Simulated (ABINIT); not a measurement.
# PrP (Fm-3m) in ABINIT: optical spectrum with PBE

Aim: the optical spectrum of PrP with PBE.

All numbers are computed with ABINIT 10.8.3 (patched build); they aren't measurements. Logs are shortened: lines on timing, memory, paths and dates and some standing lists are left out, and cuts for length are marked. The log counts tension as positive stress, the text compression.

### Step 1. The structure

Symmetry: Fm-3m, No. 225, cubic system. Conventional cell: a = 5.880 Å, b = 5.880 Å, c = 5.880 Å, α = 90.00°, β = 90.00°, γ = 90.00°. Pr (site symmetry m-3m) is surrounded by 6 P at 2.94 Å. P (site symmetry m-3m) is surrounded by 6 Pr at 2.94 Å.

### Step 2. Optical spectrum, PBE, collinear spin, ferromagnetic start

Contents of run.abi:

```
ndtset 3

pp_dirpath "./"
pseudos "Pr.upf, P.upf"

acell 4.1577878734 4.1577878734 4.1577878734 Angstrom
rprim
     0.0000000000     0.7071067812     0.7071067812
     0.7071067812     0.0000000000     0.7071067812
     0.7071067812     0.7071067812     0.0000000000
ntypat 2
znucl 59 15
natom 2
typat 1 2
xred
            1/2            1/2            1/2
            0.0            0.0            0.0

ecut 598.650497 eV

ngkpt 6 6 6
nshiftk 4
shiftk
     0.5000000000     0.5000000000     0.5000000000
     0.5000000000     0.0000000000     0.0000000000
     0.0000000000     0.5000000000     0.0000000000
     0.0000000000     0.0000000000     0.5000000000
istwfk *1

ixc 11

occopt 3
tsmear 0.05 eV

nsppol 2
spinat
     0.0000000000     0.0000000000     2.0000000000
     0.0000000000     0.0000000000     0.0000000000

nstep 80

iomode 3
prteig 0
prtebands 0

nband1 16
tolvrs1 1.0e-12
prtden1 1
prtwf1 0
kptopt1 1

iscf2 -3
getden2 1
nband2 20
nbdbuf2 4
tolwfr2 1.0e-12
nstep2 120
prtden2 0
kptopt2 1

optdriver3 8
wfk_task3 "wfk_optics_fullbz"
getwfk3 2
nband3 16
kptopt3 1
prtevk3 1
inclvkb3 2
```

Contents of optic.abi:

```
&FILES
 ddkfile_1 = 'runo_DS3_1_EVK.nc',
 ddkfile_2 = 'runo_DS3_2_EVK.nc',
 ddkfile_3 = 'runo_DS3_3_EVK.nc',
 wfkfile = 'runo_DS3_WFK.nc'
/
&PARAMETERS
 broadening = 0.005512,
 domega = 0.002,
 maxomega = 0.8,
 scissor = 0.000000,
 tolerance = 0.002
/
&COMPUTATIONS
 num_lin_comp = 1,
 lin_comp = 11,
 num_nonlin_comp = 0
/
```

Potentials or basis: PseudoDojo NC SR PBE v0.4 lanthanides 3+ (4f in core; v0.4.1 standard for the other elements).

Command:

```console
$ abinit run.abi > log 2>&1
$ optic optic.abi > optic.log 2>&1
```

run.abo:

```text
.Version 10.8.3 of ABINIT
 DATASET    1 : space group Fm -3 m (#225); Bravais cF (face-center cubic)
================================================================================
 Values of the parameters that define the memory need for DATASET  1.
     intxc =       0    ionmov =       0      iscf =       7    lmnmax =       7
     lnmax =       7     mgfft =      36  mpssoang =       4    mqgrid =    3001
     natom =       2  nloc_mem =       1    nspden =       2   nspinor =       1
    nsppol =       2      nsym =      48    n1xccc =    2501    ntypat =       2
    occopt =       3   xclevel =       2
       mpw =        1708          nfft =       46656          nkpt =          28
================================================================================
================================================================================
[... 13 lines left out ...]
 DATASET    3 : space group Fm -3 m (#225); Bravais cF (face-center cubic)
================================================================================
 Values of the parameters that define the memory need for DATASET  3.
     intxc =       0    ionmov =       0      iscf =       7    lmnmax =       7
     lnmax =       7     mgfft =      36  mpssoang =       4    mqgrid =    3001
     natom =       2  nloc_mem =       1    nspden =       2   nspinor =       1
    nsppol =       2      nsym =      48    n1xccc =    2501    ntypat =       2
    occopt =       3   xclevel =       2
       mpw =        1708          nfft =       46656          nkpt =          28
================================================================================
================================================================================

--------------------------------------------------------------------------------
------------- Echo of variables that govern the present computation ------------
--------------------------------------------------------------------------------
 -outvars: echo values of preprocessed input variables --------
            acell      7.8570803703E+00  7.8570803703E+00  7.8570803703E+00 Bohr
              amu      1.40907650E+02  3.09737620E+01
             ecut      2.20000000E+01 Hartree
           getden1          0
           getden2          1
           getden3          0
           getwfk1          0
           getwfk2          0
           getwfk3          2
             iscf1          7
             iscf2         -3
             iscf3          7
              ixc          11
           jdtset        1    2    3
         kptrlatt        6   -6    6     -6    6    6     -6   -6    6
          kptrlen      6.66695377E+01
            natom           2
            nband1         16
            nband2         20
            nband3         16
           nbdbuf1          0
           nbdbuf2          4
           nbdbuf3          0
           ndtset           3
            ngfft          36      36      36
             nkpt          28
           nspden           2
           nsppol           2
            nstep1         80
            nstep2        120
            nstep3         80
             nsym          48
           ntypat           2
           occopt           3
        optdriver1          0
        optdriver2          0
        optdriver3          8
           prtden1          1
           prtden2          0
           prtden3          1
        prtebands           0
           prteig           0
           prtevk1          0
           prtevk2          0
           prtevk3          1
            prtwf1          0
            prtwf2          1
            prtwf3          1
            rprim      0.0000000000E+00  7.0710678120E-01  7.0710678120E-01
                       7.0710678120E-01  0.0000000000E+00  7.0710678120E-01
                       7.0710678120E-01  7.0710678120E-01  0.0000000000E+00
           shiftk      5.00000000E-01  5.00000000E-01  5.00000000E-01
          spgroup         225
           spinat      0.0000000000E+00  0.0000000000E+00  2.0000000000E+00
                       0.0000000000E+00  0.0000000000E+00  0.0000000000E+00
           tolvrs1     1.00000000E-12
           tolvrs2     0.00000000E+00
           tolvrs3     0.00000000E+00
           tolwfr1     0.00000000E+00
           tolwfr2     1.00000000E-12
           tolwfr3     0.00000000E+00
           tsmear      1.83746611E-03 Hartree
            typat      1  2
         wfk_task1          0
         wfk_task2          0
         wfk_task3          7
           xangst      2.9400000001E+00  2.9400000001E+00  2.9400000001E+00
                       0.0000000000E+00  0.0000000000E+00  0.0000000000E+00
            xcart      5.5557948103E+00  5.5557948103E+00  5.5557948103E+00
                       0.0000000000E+00  0.0000000000E+00  0.0000000000E+00
             xred      5.0000000000E-01  5.0000000000E-01  5.0000000000E-01
                       0.0000000000E+00  0.0000000000E+00  0.0000000000E+00
            znucl       59.00000   15.00000

================================================================================

 chkinp: Checking input parameters for consistency, jdtset=   1.

 chkinp: Checking input parameters for consistency, jdtset=   2.
[... 6 lines left out ...]
--- !DatasetInfo
iteration_state: {dtset: 1, }
[... 230 lines left out ...]
  4.90E-13  8.12E-11  2.36E-09  1.29E-05
 -1.0789E+00 -4.1509E-01 -4.1148E-01 -4.1119E-01 -1.1728E-01  1.8194E-01
  2.1544E-01  2.1916E-01  2.7649E-01  3.1104E-01  3.1555E-01  3.4001E-01
  3.6811E-01  4.4111E-01  5.5797E-01  6.7731E-01  6.8347E-01  7.3606E-01
  7.6717E-01  8.6915E-01
 prteigrs : prtvol=0 or 1, do not print more k-points.

--- !ResultsGS
iteration_state: {dtset: 2, }
comment   : Summary of ground state results
lattice_vectors:
- [  0.0000000,   5.5557948,   5.5557948, ]
- [  5.5557948,   0.0000000,   5.5557948, ]
- [  5.5557948,   5.5557948,   0.0000000, ]
lattice_lengths: [   7.85708,    7.85708,    7.85708, ]
lattice_angles: [ 60.000,  60.000,  60.000, ] # degrees, (23, 13, 12)
lattice_volume:   3.4297984E+02
convergence: {deltae:  0.000E+00, res2:  0.000E+00, residm:  9.996E-13, diffor:  0.000E+00, }
etotal    :  -4.38803087E+01
entropy   :   0.00000000E+00
fermie    :   2.31974004E-01
cartesian_stress_tensor: null
pressure_GPa: null
xred      :
- [  5.0000E-01,   5.0000E-01,   5.0000E-01, Pr]
- [  0.0000E+00,   0.0000E+00,   0.0000E+00,  P]
cartesian_forces: null
force_length_stats: {min: null, max: null, mean: null, }
...

 Integrated electronic and magnetization densities in atomic spheres:
 ------------------------------------------------------------------------------------------------------------
 Radius=ratsph(iatom), smearing ratsm=  0.0000. Diff(up-dn)=approximate z local magnetic moment.
    Atom    Radius    up_density   dn_density  Total(up+dn)  Diff(up-dn)
    1 Pr   2.00000     3.217956     3.217956      6.435912     0.000000
    2  P   2.00000     1.386781     1.386781      2.773562    -0.000000
 ------------------------------------------------------------------------------------------------------------
  Sum:                 4.604737     4.604737      9.209474    -0.000000
 Total magnetization (from the atomic spheres):               -0.000000
 Total magnetization (exact up - dn):                         -0.000000

================================================================================

 ----iterations are completed or convergence reached----

 Mean square residual over all n,k,spin=   50.133E-14; max=  99.963E-14
 reduced coordinates (array xred) for    2 atoms
       0.500000000000      0.500000000000      0.500000000000
       0.000000000000      0.000000000000      0.000000000000

 cartesian coordinates (angstrom) at end:
    1      2.94000000007227     2.94000000007227     2.94000000007227
    2      0.00000000000000     0.00000000000000     0.00000000000000
 length scales=  7.857080370347  7.857080370347  7.857080370347 bohr
              =  4.157787873400  4.157787873400  4.157787873400 angstroms
 Eigenvalues (hartree) for nkpt=  28  k points, SPIN UP:
 kpt#   1, nband= 20, wtk=  0.02778, kpt= -0.0833 -0.1667  0.0000 (reduced coord)
  -1.07894   -0.41509   -0.41148   -0.41119   -0.11728    0.18194    0.21544    0.21916
   0.27649    0.31104    0.31555    0.34001    0.36811    0.44111    0.55797    0.67731
   0.68347    0.73606    0.76717    0.86915
      occupation numbers for kpt#   1
   1.00000    1.00000    1.00000    1.00000    1.00000    1.00000    0.99988    0.99907
   0.00000    0.00000    0.00000    0.00000    0.00000    0.00000    0.00000    0.00000
   0.00000    0.00000    0.00000    0.00000
 prteigrs : prtvol=0 or 1, do not print more k-points.

 Eigenvalues (hartree) for nkpt=  28  k points, SPIN DOWN:
 kpt#   1, nband= 20, wtk=  0.02778, kpt= -0.0833 -0.1667  0.0000 (reduced coord)
  -1.07894   -0.41509   -0.41148   -0.41119   -0.11728    0.18194    0.21544    0.21916
   0.27649    0.31104    0.31555    0.34001    0.36811    0.44111    0.55797    0.67731
   0.68347    0.73606    0.76717    0.86915
      occupation numbers for kpt#   1
   1.00000    1.00000    1.00000    1.00000    1.00000    1.00000    0.99988    0.99907
   0.00000    0.00000    0.00000    0.00000    0.00000    0.00000    0.00000    0.00000
   0.00000    0.00000    0.00000    0.00000
 prteigrs : prtvol=0 or 1, do not print more k-points.

--- !EnergyTerms
iteration_state     : {dtset: 2, }
comment             : Components of total free energy in Hartree
kinetic             :  1.10994457924930E+01
hartree             :  4.55277797426666E+00
xc                  : -1.06631215847542E+01
Ewald energy        : -3.55151921148093E+01
psp_core            :  2.02087805176505E+00
local_psp           : -1.87030519031211E+01
non_local_psp       :  3.32804505368786E+00
internal            : -4.38802187304721E+01
'-kT*entropy'       : -8.99021596815393E-05
total_energy        : -4.38803086326318E+01
...

--- !EnergyTermsDC
iteration_state     : {dtset: 2, }
comment             : '"Double-counting" decomposition of free energy'
band_energy         : -3.85628259934250E+00
Ewald energy        : -3.55151921148093E+01
psp_core            :  2.02087805176505E+00
xc_dc               : -6.52962213512240E+00
internal            : -4.38802187975091E+01
'-kT*entropy'       : -8.99021596815393E-05
total_energy_dc     : -4.38803086996688E+01
...

================================================================================
== DATASET  3 ==================================================================

--- !DatasetInfo
iteration_state: {dtset: 3, }
dimensions: {natom: 2, nkpt: 28, mband: 16, nsppol: 2, nspinor: 1, nspden: 2, mpw: 1708, }
cutoff_energies: {ecut:  22.0, pawecutdg:  -1.0, }
electrons: {nelect:   1.60000000E+01, charge:   0.00000000E+00, occopt:   3.00000000E+00, tsmear:   1.83746611E-03, }
meta: {optdriver: 8, wfk_task: 7, }
...

 mkfilename : getwfk/=0, take file _WFK from output of DATASET   2.

 Exchange-correlation functional for the present dataset will be:
  GGA: Perdew-Burke-Ernzerhof functional - ixc=11
  J.P.Perdew, K.Burke, M.Ernzerhof, PRL 77, 3865 (1996)

--------------------------------------------------------------------------------

 Computation of velocity matrix elements (DDK)

 Parameters extracted from the Abinit header:
    ecut:     22.0
    nkpt:    864
    mband:   20
    nsppol:  2
    nspinor: 1
    useylm:  0
    inclvkb: 2
    bmin: 1, bmax: 20
    Computing diagonal and off-diagonal matrix elements
    Between band index bmin: 1, bmax: 20

== END DATASET(S) ==============================================================
================================================================================

 -outvars: echo values of variables after computation  --------
            acell      7.8570803703E+00  7.8570803703E+00  7.8570803703E+00 Bohr
           etotal1    -4.3880308700E+01
           etotal2    -4.3880308700E+01
           etotal3     0.0000000000E+00
            fcart1    -0.0000000000E+00 -0.0000000000E+00 -0.0000000000E+00
                      -0.0000000000E+00 -0.0000000000E+00 -0.0000000000E+00
            fcart3     0.0000000000E+00  0.0000000000E+00  0.0000000000E+00
                       0.0000000000E+00  0.0000000000E+00  0.0000000000E+00
            rprim      0.0000000000E+00  7.0710678120E-01  7.0710678120E-01
                       7.0710678120E-01  0.0000000000E+00  7.0710678120E-01
                       7.0710678120E-01  7.0710678120E-01  0.0000000000E+00
           strten1    -8.9260402420E-05 -8.9260402420E-05 -8.9260402420E-05
                       0.0000000000E+00  0.0000000000E+00  0.0000000000E+00
           strten3     0.0000000000E+00  0.0000000000E+00  0.0000000000E+00
                       0.0000000000E+00  0.0000000000E+00  0.0000000000E+00
           xangst      2.9400000001E+00  2.9400000001E+00  2.9400000001E+00
                       0.0000000000E+00  0.0000000000E+00  0.0000000000E+00
             xred      5.0000000000E-01  5.0000000000E-01  5.0000000000E-01
                       0.0000000000E+00  0.0000000000E+00  0.0000000000E+00
 Calculation completed.
```

Run time: 3.4 min. Hardware: 1 thread of Intel Xeon 6975P-C (Granite Rapids), shared host; peak memory 1 GiB.

Results:

```yaml
Free_energy: -1194.0440 eV
Pressure: 2.6 GPa
Net_moment: 0.00 μB per cell
```

Dielectric function (mean over the directions given):
| energy (eV) | real part | imaginary part |
| --- | --- | --- |
| 0.33 | 31.99 | 17.49 |
| 0.98 | 6.80 | 19.68 |
| 1.63 | 4.37 | 10.34 |
| 2.29 | 8.15 | 9.04 |
| 2.94 | 3.77 | 8.79 |
| 3.70 | 6.64 | 9.75 |
| 4.35 | 0.56 | 9.34 |
| 5.01 | 2.29 | 9.13 |
| 5.66 | -0.11 | 8.26 |
| 6.31 | -1.75 | 9.06 |
| 7.08 | -2.00 | 6.80 |
| 7.73 | -4.06 | 4.97 |
| 8.38 | -3.38 | 2.14 |
| 9.03 | -1.61 | 1.51 |
| 9.69 | -1.22 | 1.38 |
| 10.45 | -0.04 | 1.27 |
| 11.10 | -0.86 | 2.18 |
| 11.76 | -0.48 | 1.04 |
| 12.41 | -0.41 | 1.69 |
| 13.06 | -0.68 | 0.84 |
| 13.82 | -0.41 | 0.75 |
| 14.48 | -0.22 | 0.39 |
| 15.13 | 0.08 | 0.25 |
| 15.78 | 0.34 | 0.21 |
| 16.44 | 0.56 | 0.17 |
| 17.20 | 0.84 | 0.17 |
| 17.85 | 1.14 | 0.38 |
| 18.50 | 1.50 | 0.54 |
| 19.16 | 1.14 | 0.96 |
| 19.92 | 1.49 | 1.28 |

Caveat: the intraband (Drude) term is left out; the magnetic or orbital state may not be the lowest; spectra need much finer meshes, so this one isn't converged; independent-particle spectra lack excitons; spin-orbit coupling is left out, which moves the levels of the heavy elements; the 4f electrons are frozen in the core as for a trivalent ion, so they carry no moment and show no levels.
